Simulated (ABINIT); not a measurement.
# ScCu (Pm-3m) in ABINIT: equation of state

How stiff is ScCu in PBE, and what volume does it want? The cell is scaled to several volumes.

Everything below comes from runs of ABINIT 10.8.3 (patched build). Logs are shortened: lines on timing, memory, paths and dates and some standing lists are left out, and cuts for length are marked. The log counts tension as positive stress, the text compression.

### Step 1. The structure

It takes space group Pm-3m (No. 221, cubic). Conventional cell: a = 3.256 Å, b = 3.256 Å, c = 3.256 Å, α = 90.00°, β = 90.00°, γ = 90.00°. Cu (site symmetry m-3m) is surrounded by 8 Sc at 2.82 Å. Sc (site symmetry m-3m) is surrounded by 8 Cu at 2.82 Å.

### Step 2. Equation of state, PBE

Input file run.abi:

```
# Datasets: one volume each
ndtset 7
getwfk -1
scalecart1 3*0.9795861087
scalecart2 3*0.9864848297
scalecart3 3*0.9932883884
scalecart4 3*1.0000000000
scalecart5 3*1.0066227096
scalecart6 3*1.0131594038
scalecart7 3*1.0196128224

# Pseudopotentials
pp_dirpath "./"
pseudos "Cu.GGA_PBE-JTH.xml, Sc.GGA_PBE-JTH.xml"

# Structure
acell 3*1.0
rprim
     6.1529482618     0.0000000000     0.0000000000
     0.0000000000     6.1529482618     0.0000000000
     0.0000000000     0.0000000000     6.1529482618
ntypat 2
znucl 29 21
natom 2
typat 1 2
xred
     0.0000000000     0.0000000000     0.0000000000
     0.5000000000     0.5000000000     0.5000000000

# Plane-wave basis
ecut 26.0
pawecutdg 48.0

# k points
kptopt 1
ngkpt 8 8 8
nshiftk 1
shiftk 0.0 0.0 0.0

# Exchange and correlation
ixc 11

# Bands and occupations
nband 19
occopt 3
tsmear 0.05 eV

# SCF cycle
nstep 100
tolvrs 1.0e-9

# Output
iomode 3
prtwf 1
prtden 0
prteig 0
prtebands 0
```

Potentials or basis: JTH PAW PBE v2.0.

Run with:

```
abinit run.abi > log 2>&1
```

run.abo:

```text
.Version 10.8.3 of ABINIT
 DATASET    1 : space group Pm -3 m (#221); Bravais cP (primitive cubic)
================================================================================
 Values of the parameters that define the memory need for DATASET  1.
     intxc =       0    ionmov =       0      iscf =      17    lmnmax =      18
     lnmax =       6     mgfft =      30  mpssoang =       3    mqgrid =    3001
     natom =       2  nloc_mem =       2    nspden =       1   nspinor =       1
    nsppol =       1      nsym =      48    n1xccc =       1    ntypat =       2
    occopt =       3   xclevel =       2
       mpw =        1401          nfft =       27000          nkpt =          35
 PAW method is used; the additional fine FFT grid is defined by:
   mgfftf=        40    nfftf =     64000
================================================================================
================================================================================
[... 71 lines left out ...]
 DATASET    7 : space group Pm -3 m (#221); Bravais cP (primitive cubic)
================================================================================
 Values of the parameters that define the memory need for DATASET  7.
     intxc =       0    ionmov =       0      iscf =      17    lmnmax =      18
     lnmax =       6     mgfft =      30  mpssoang =       3    mqgrid =    3001
     natom =       2  nloc_mem =       2    nspden =       1   nspinor =       1
    nsppol =       1      nsym =      48    n1xccc =       1    ntypat =       2
    occopt =       3   xclevel =       2
       mpw =        1582          nfft =       27000          nkpt =          35
 PAW method is used; the additional fine FFT grid is defined by:
   mgfftf=        40    nfftf =     64000
================================================================================
================================================================================

--------------------------------------------------------------------------------
------------- Echo of variables that govern the present computation ------------
--------------------------------------------------------------------------------
 -outvars: echo values of preprocessed input variables --------
            acell      1.0000000000E+00  1.0000000000E+00  1.0000000000E+00 Bohr
              amu      6.35460000E+01  4.49559100E+01
             ecut      2.60000000E+01 Hartree
           getwfk          -1
              ixc          11
           jdtset        1    2    3    4    5    6    7
         kptrlatt        8    0    0      0    8    0      0    0    8
          kptrlen1     4.82187412E+01
          kptrlen2     4.85583209E+01
          kptrlen3     4.88932165E+01
          kptrlen4     4.92235861E+01
          kptrlen5     4.95495796E+01
          kptrlen6     4.98713391E+01
          kptrlen7     5.01889995E+01
            natom           2
            nband          19
           ndtset           7
            ngfft          30      30      30
          ngfftdg          40      40      40
             nkpt          35
            nstep         100
             nsym          48
           ntypat           2
           occopt           3
        pawecutdg      4.80000000E+01 Hartree
         pawxcdev           0
           prtden           0
        prtebands           0
           prteig           0
            rprim1     6.0273426448E+00  0.0000000000E+00  0.0000000000E+00
                       0.0000000000E+00  6.0273426448E+00  0.0000000000E+00
                       0.0000000000E+00  0.0000000000E+00  6.0273426448E+00
            rprim2     6.0697901182E+00  0.0000000000E+00  0.0000000000E+00
                       0.0000000000E+00  6.0697901182E+00  0.0000000000E+00
                       0.0000000000E+00  0.0000000000E+00  6.0697901182E+00
            rprim3     6.1116520629E+00  0.0000000000E+00  0.0000000000E+00
                       0.0000000000E+00  6.1116520629E+00  0.0000000000E+00
                       0.0000000000E+00  0.0000000000E+00  6.1116520629E+00
            rprim4     6.1529482618E+00  0.0000000000E+00  0.0000000000E+00
                       0.0000000000E+00  6.1529482618E+00  0.0000000000E+00
                       0.0000000000E+00  0.0000000000E+00  6.1529482618E+00
            rprim5     6.1936974513E+00  0.0000000000E+00  0.0000000000E+00
                       0.0000000000E+00  6.1936974513E+00  0.0000000000E+00
                       0.0000000000E+00  0.0000000000E+00  6.1936974513E+00
            rprim6     6.2339173925E+00  0.0000000000E+00  0.0000000000E+00
                       0.0000000000E+00  6.2339173925E+00  0.0000000000E+00
                       0.0000000000E+00  0.0000000000E+00  6.2339173925E+00
            rprim7     6.2736249433E+00  0.0000000000E+00  0.0000000000E+00
                       0.0000000000E+00  6.2736249433E+00  0.0000000000E+00
                       0.0000000000E+00  0.0000000000E+00  6.2736249433E+00
          spgroup         221
           tolvrs      1.00000000E-09
           tsmear      1.83746611E-03 Hartree
            typat      1  2
           useylm           1
           xangst1     0.0000000000E+00  0.0000000000E+00  0.0000000000E+00
                       1.5947661839E+00  1.5947661839E+00  1.5947661839E+00
           xangst2     0.0000000000E+00  0.0000000000E+00  0.0000000000E+00
                       1.6059973017E+00  1.6059973017E+00  1.6059973017E+00
           xangst3     0.0000000000E+00  0.0000000000E+00  0.0000000000E+00
                       1.6170734952E+00  1.6170734952E+00  1.6170734952E+00
           xangst4     0.0000000000E+00  0.0000000000E+00  0.0000000000E+00
                       1.6279999989E+00  1.6279999989E+00  1.6279999989E+00
           xangst5     0.0000000000E+00  0.0000000000E+00  0.0000000000E+00
                       1.6387817701E+00  1.6387817701E+00  1.6387817701E+00
           xangst6     0.0000000000E+00  0.0000000000E+00  0.0000000000E+00
                       1.6494235083E+00  1.6494235083E+00  1.6494235083E+00
           xangst7     0.0000000000E+00  0.0000000000E+00  0.0000000000E+00
                       1.6599296737E+00  1.6599296737E+00  1.6599296737E+00
            xcart1     0.0000000000E+00  0.0000000000E+00  0.0000000000E+00
                       3.0136713224E+00  3.0136713224E+00  3.0136713224E+00
            xcart2     0.0000000000E+00  0.0000000000E+00  0.0000000000E+00
                       3.0348950591E+00  3.0348950591E+00  3.0348950591E+00
            xcart3     0.0000000000E+00  0.0000000000E+00  0.0000000000E+00
                       3.0558260314E+00  3.0558260314E+00  3.0558260314E+00
            xcart4     0.0000000000E+00  0.0000000000E+00  0.0000000000E+00
                       3.0764741309E+00  3.0764741309E+00  3.0764741309E+00
            xcart5     0.0000000000E+00  0.0000000000E+00  0.0000000000E+00
                       3.0968487257E+00  3.0968487257E+00  3.0968487257E+00
            xcart6     0.0000000000E+00  0.0000000000E+00  0.0000000000E+00
                       3.1169586963E+00  3.1169586963E+00  3.1169586963E+00
            xcart7     0.0000000000E+00  0.0000000000E+00  0.0000000000E+00
                       3.1368124716E+00  3.1368124716E+00  3.1368124716E+00
             xred      0.0000000000E+00  0.0000000000E+00  0.0000000000E+00
                       5.0000000000E-01  5.0000000000E-01  5.0000000000E-01
            znucl       29.00000   21.00000

================================================================================

 chkinp: Checking input parameters for consistency, jdtset=   1.

 chkinp: Checking input parameters for consistency, jdtset=   2.

 chkinp: Checking input parameters for consistency, jdtset=   3.

 chkinp: Checking input parameters for consistency, jdtset=   4.
[... 31 lines left out ...]
 getcut: wavevector=  0.0000  0.0000  0.0000  ngfft=  30  30  30
         ecut(hartree)=     26.000   => boxcut(ratio)=   2.16842

 Fine grid specifications (used for densities):

 getcut: wavevector=  0.0000  0.0000  0.0000  ngfft=  40  40  40
         ecut(hartree)=     48.000   => boxcut(ratio)=   2.12789

--- Pseudopotential description ------------------------------------------------
- pspini: atom type   1  psp file is ./Cu.GGA_PBE-JTH.xml
 Pseudopotential format is: paw10
 basis_size (lnmax)=  6 (lmn_size= 18), orbitals=   0   0   1   1   2   2
 Spheres core radius: rc_sph= 2.00090475
 Shapefunction is SIN type: shapef(r)=[sin(pi*r/rshp)/(pi*r/rshp)]**2
 Radius for shape functions =  1.80603571
 Compensation charge density is not taken into account in XC energy/potential

- pspini: atom type   2  psp file is ./Sc.GGA_PBE-JTH.xml
 Pseudopotential format is: paw10
 basis_size (lnmax)=  6 (lmn_size= 18), orbitals=   0   0   1   1   2   2
 Spheres core radius: rc_sph= 2.41050872
 Shapefunction is BESSEL type: shapef(r,l)=aa(1,l)*jl(q(1,l)*r)+aa(2,l)*jl(q(2,l)*r)
 Radius for shape functions =  2.10063212
 Compensation charge density is not taken into account in XC energy/potential

   1.58691230E+03                                ecore*ucvol(ha*bohr**3)
--------------------------------------------------------------------------------

[... 7 lines left out ...]

     iter   Etot(hartree)      deltaE(h)  residm     nres2
 ETOT  1  -238.62728578081    -2.386E+02 4.663E+01 3.727E+02
 ETOT  2  -246.99916615044    -8.372E+00 9.654E-01 4.278E+02
 ETOT  3  -245.48385509346     1.515E+00 6.289E-01 1.002E+02
 ETOT  4  -245.26357942288     2.203E-01 7.496E-01 4.913E+01
 ETOT  5  -245.08686035968     1.767E-01 1.227E-01 1.635E+01
 ETOT  6  -245.01202615017     7.483E-02 3.081E-01 1.324E+00
 ETOT  7  -245.01699159162    -4.965E-03 1.308E-01 2.622E+00
 ETOT  8  -245.01029786418     6.694E-03 2.712E-02 5.105E-01
 ETOT  9  -245.00842932183     1.869E-03 4.888E-03 1.080E-02
 ETOT 10  -245.00855095649    -1.216E-04 2.334E-01 2.663E-02
[... 1280 lines left out ...]
 Cartesian components of stress tensor (hartree/bohr^3)
  sigma(1 1)=  1.55660509E-04  sigma(3 2)=  0.00000000E+00
  sigma(2 2)=  1.55660509E-04  sigma(3 1)=  0.00000000E+00
  sigma(3 3)=  1.55660509E-04  sigma(2 1)=  0.00000000E+00

-Cartesian components of stress tensor (GPa)         [Pressure= -4.5797E+00 GPa]
- sigma(1 1)=  4.57969030E+00  sigma(3 2)=  0.00000000E+00
- sigma(2 2)=  4.57969030E+00  sigma(3 1)=  0.00000000E+00
- sigma(3 3)=  4.57969030E+00  sigma(2 1)=  0.00000000E+00

== END DATASET(S) ==============================================================
================================================================================

 -outvars: echo values of variables after computation  --------
            acell      1.0000000000E+00  1.0000000000E+00  1.0000000000E+00 Bohr
           etotal1    -2.4500850632E+02
           etotal2    -2.4500933783E+02
           etotal3    -2.4500982030E+02
           etotal4    -2.4500998786E+02
           etotal5    -2.4500987027E+02
           etotal6    -2.4500949672E+02
           etotal7    -2.4500889023E+02
            fcart1    -0.0000000000E+00 -0.0000000000E+00 -0.0000000000E+00
                      -0.0000000000E+00 -0.0000000000E+00 -0.0000000000E+00
            fcart2    -0.0000000000E+00 -0.0000000000E+00 -0.0000000000E+00
                      -0.0000000000E+00 -0.0000000000E+00 -0.0000000000E+00
            fcart3    -0.0000000000E+00 -0.0000000000E+00 -0.0000000000E+00
                      -0.0000000000E+00 -0.0000000000E+00 -0.0000000000E+00
            fcart4    -0.0000000000E+00 -0.0000000000E+00 -0.0000000000E+00
                      -0.0000000000E+00 -0.0000000000E+00 -0.0000000000E+00
            fcart5    -0.0000000000E+00 -0.0000000000E+00 -0.0000000000E+00
                      -0.0000000000E+00 -0.0000000000E+00 -0.0000000000E+00
            fcart6    -0.0000000000E+00 -0.0000000000E+00 -0.0000000000E+00
                      -0.0000000000E+00 -0.0000000000E+00 -0.0000000000E+00
            fcart7    -0.0000000000E+00 -0.0000000000E+00 -0.0000000000E+00
                      -0.0000000000E+00 -0.0000000000E+00 -0.0000000000E+00
            rprim1     6.0273426448E+00  0.0000000000E+00  0.0000000000E+00
[... 30 lines left out ...]
           strten6     1.0855927536E-04  1.0855927536E-04  1.0855927536E-04
                       0.0000000000E+00  0.0000000000E+00  0.0000000000E+00
           strten7     1.5566050946E-04  1.5566050946E-04  1.5566050946E-04
                       0.0000000000E+00  0.0000000000E+00  0.0000000000E+00
           xangst1     0.0000000000E+00  0.0000000000E+00  0.0000000000E+00
                       1.5947661839E+00  1.5947661839E+00  1.5947661839E+00
           xangst2     0.0000000000E+00  0.0000000000E+00  0.0000000000E+00
                       1.6059973017E+00  1.6059973017E+00  1.6059973017E+00
           xangst3     0.0000000000E+00  0.0000000000E+00  0.0000000000E+00
                       1.6170734952E+00  1.6170734952E+00  1.6170734952E+00
           xangst4     0.0000000000E+00  0.0000000000E+00  0.0000000000E+00
                       1.6279999989E+00  1.6279999989E+00  1.6279999989E+00
           xangst5     0.0000000000E+00  0.0000000000E+00  0.0000000000E+00
                       1.6387817701E+00  1.6387817701E+00  1.6387817701E+00
           xangst6     0.0000000000E+00  0.0000000000E+00  0.0000000000E+00
                       1.6494235083E+00  1.6494235083E+00  1.6494235083E+00
           xangst7     0.0000000000E+00  0.0000000000E+00  0.0000000000E+00
                       1.6599296737E+00  1.6599296737E+00  1.6599296737E+00
             xred      0.0000000000E+00  0.0000000000E+00  0.0000000000E+00
                       5.0000000000E-01  5.0000000000E-01  5.0000000000E-01
 Calculation completed.
```

Wall time 3.9 min (1 thread of Arm Neoverse V2, shared host); peak memory 0.16 GiB.

Results:

| Item | Value |
| --- | --- |
| Equilibrium volume | 17.28 Å³/atom |
| Bulk modulus | 89 GPa |
| Pressure derivative of the bulk modulus | 4.1 |

Energy against volume, from the lowest point:
| volume (Å³/atom) | energy (meV/atom) |
| --- | --- |
| 16.224 | 20.16 |
| 16.569 | 8.84 |
| 16.914 | 2.28 |
| 17.259 | 0.00 |
| 17.604 | 1.60 |
| 17.950 | 6.68 |
| 18.295 | 14.93 |

Caveat: pressures at fixed basis lie under the slope of the energies.
